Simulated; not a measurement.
A plane-wave DFT run (scalar-relativistic PAW potentials unless the input names others): input and command.

```yaml
crystal:
  lattice:
    - [-3.9738370728, 6.882887711, 0.0]
    - [3.9738370728, 6.882887711, 0.0]
    - [0.0, 4.5885918074, -6.9426341456]
  atoms:
    - { symbol: Ge, position: [0.4963559377, 0.4963559377, 0.010932187] }
    - { symbol: Ge, position: [0.4963559377, 0.4963559377, 0.510932187] }
    - { symbol: Ge, position: [0.9963559377, 0.4963559377, 0.010932187] }
    - { symbol: Ge, position: [0.9963559377, 0.4963559377, 0.510932187] }
    - { symbol: Ge, position: [0.4963559377, 0.9963559377, 0.010932187] }
    - { symbol: Ge, position: [0.4963559377, 0.9963559377, 0.510932187] }
    - { symbol: Ge, position: [0.9963559377, 0.9963559377, 0.010932187] }
    - { symbol: Ge, position: [0.9963559377, 0.9963559377, 0.510932187] }
    - { symbol: Se, position: [0.2641440623, 0.2641440623, 0.707567813] }
    - { symbol: Se, position: [0.2641440623, 0.2641440623, 0.207567813] }
    - { symbol: Se, position: [0.7641440623, 0.2641440623, 0.707567813] }
    - { symbol: Se, position: [0.7641440623, 0.2641440623, 0.207567813] }
    - { symbol: Se, position: [0.2641440623, 0.7641440623, 0.707567813] }
    - { symbol: Se, position: [0.2641440623, 0.7641440623, 0.207567813] }
    - { symbol: Se, position: [0.7641440623, 0.7641440623, 0.707567813] }
    - { symbol: Se, position: [0.7641440623, 0.7641440623, 0.207567813] }
basis:
  ecutwfc: 420
kpoints:
  mp_grid: { grid: [6, 5, 7] }
hamiltonian:
  xc: pbe
scf:
  occupations: { method: gaussian, width: 0.01 }
  max_iter: 50
output:
  forces: true
  eigenvalues: true
  stress: true
```

```bash
dft run input.yaml --threads 2 --pin off --max-ram 5120MiB --backend cpu --events-out ev --progress --plain --runs-dir out
```

Abridged log:
```
Warning: crystal.symmetry: narrowed to the stabiliser of the k-point mesh — unitary ops 48 → 8; excluded 40 operations that carry a point of the 6×5×7 mesh (shift [0, 0, 0]) off the mesh (the run samples exactly the mesh kpoints.mp_grid names, as under crystal.symmetry.detect: false, and its converged state has the mesh's symmetry, not the crystal's; ε∞, the Born charges and the force constants of a linear response (`dielectric:` by the response, `phonons.method: dfpt`) are averaged over those of the crystal's operations that the state keeps within a tolerance, where `mesh_tensors`, `unaverage ...
Basis set: ecut = 420 eV, 7391 PW (Γ), exchange–correlation on 108×108×120 points (8 copies of the dense FFT grid, shifted against one another)
Bands: 144, of which v1, the nominal top of the filled ones, is band 120 counted from 1 (119 counted from 0)
Symmetry: 8 space group operations
k-points: 106 of 210 (time reversal used)
SCF iter   1: F=—  HF=-78116.202973 eV  |F-HF|=—  |Δ(HF+E_count)|=         —  Δρ=1.42e-3  dr2=1.05e-2  ethr=1.77e-3  ⟨swp⟩=6.0  Hψ=51530  notcnv=0  defer=95
SCF iter   2: F=—  HF=-78116.198064 eV  |F-HF|=—  |Δ(HF+E_count)|=   4.91e-3  Δρ=7.10e-4  dr2=2.27e-3  ethr=4.37e-6  ⟨swp⟩=2.0  Hψ=31022  notcnv=0  defer=1838
SCF iter   3: F=—  HF=-78116.198533 eV  |F-HF|=—  |Δ(HF+E_count)|=   4.69e-4  Δρ=2.41e-4  dr2=2.87e-4  ethr=9.47e-7  ⟨swp⟩=2.0  Hψ=26852  notcnv=0  defer=1308
automatic band count: iteration 3 solves 139 bands in place of 144: the levels show a gap, and the empty bands left out lie too high to hold charge; the band table lists the bands solved (type scf.n_extra_bands for more)
SCF iter   4: F=—  HF=-78116.198536 eV  |F-HF|=—  |Δ(HF+E_count)|=   2.97e-6  Δρ=9.96e-5  dr2=4.01e-5  ethr=1.20e-7  ⟨swp⟩=2.0  Hψ=26146  notcnv=0  defer=1308
SCF iter   5: F=—  HF=-78116.198558 eV  |F-HF|=—  |Δ(HF+E_count)|=   2.20e-5  Δρ=2.37e-5  dr2=2.12e-6  ethr=1.67e-8  ⟨swp⟩=2.0  Hψ=26146  notcnv=0  defer=1308
SCF iter   6: F=—  HF=-78116.198559 eV  |F-HF|=—  |Δ(HF+E_count)|=   1.14e-6  Δρ=1.09e-5  dr2=4.02e-7  ethr=8.83e-10  ⟨swp⟩=2.0  Hψ=26146  notcnv=0  defer=1308
SCF iter   7: F=-78116.198560 eV  HF=-78116.198560 eV  |F-HF|=1.36e-8  |Δ(HF+E_count)|=   3.22e-7  Δρ=4.49e-6  dr2=6.05e-8  ethr=4.17e-11  ⟨swp⟩=7.9  Hψ=62902  notcnv=0
SCF 1 converged in 7 iterations: F = -78116.198560 eV  dr2 = 6.05e-8
SCF converged after 7 iterations
Free energy (F): -78116.198560 eV
Harris-Foulkes:  -78116.198560 eV  (|F-HF|=1.36e-8)
Internal energy: -78116.198560 eV  (E = F + TS)
E sigma→0 (E₀):  -78116.198560 eV
Fermi energy:    8.635392 eV
--- Forces (eV/Å), atoms counted from 1 ---
  atom   1  Ge     0.00052197    -0.00031407     0.00466857
  atom   2  Ge     0.00052197    -0.00031407     0.00466857
  atom   3  Ge     0.00052197    -0.00031407     0.00466857
  atom   4  Ge     0.00052197    -0.00031407     0.00466857
  atom   5  Ge     0.00052197    -0.00031407     0.00466857
  atom   6  Ge     0.00052197    -0.00031407     0.00466857
  atom   7  Ge     0.00052197    -0.00031407     0.00466857
  atom   8  Ge     0.00052197    -0.00031407     0.00466857
  atom   9  Se    -0.00052194     0.00031403    -0.00465724
  atom  10  Se    -0.00052194     0.00031403    -0.00465724
  atom  11  Se    -0.00052194     0.00031403    -0.00465724
  atom  12  Se    -0.00052194     0.00031403    -0.00465724
  atom  13  Se    -0.00052194     0.00031403    -0.00465724
  atom  14  Se    -0.00052194     0.00031403    -0.00465724
  atom  15  Se    -0.00052194     0.00031403    -0.00465724
  atom  16  Se    -0.00052194     0.00031403    -0.00465724
--- Stress (GPa, compression-positive) ---
        0.000284      -0.002490       0.005782
       -0.002490      -0.003303      -0.003852
        0.005782      -0.003852       0.024862
  P = ⅓ Tr σ = 0.0073 GPa (0.073 kbar)
```

One setting here is unusual or wrong in general: a mesh that breaks the symmetry (kpoints.mp_grid.grid: [6, 6, 6] → [6, 5, 7]). For this cell it did little harm to the result: the run converged in 7 SCF iterations with an energy at zero smearing 0.07 meV/atom below the reference's, pressure 0.01 GPa, largest force 0.005 eV/Å, gap on the mesh 0.50 eV. The program drops the symmetry operations that the mesh breaks, which leaves more k-points to solve, 106 here. A reference run on usual settings, whose relaxation ended at this geometry, converged, and the end of its own relaxation has pressure 0.01 GPa, largest force 0.004 eV/Å, gap on the mesh 0.50 eV.

Time: 5.9 min on 2 threads of Arm Neoverse V1 (shared host), peak memory 3.5 GiB.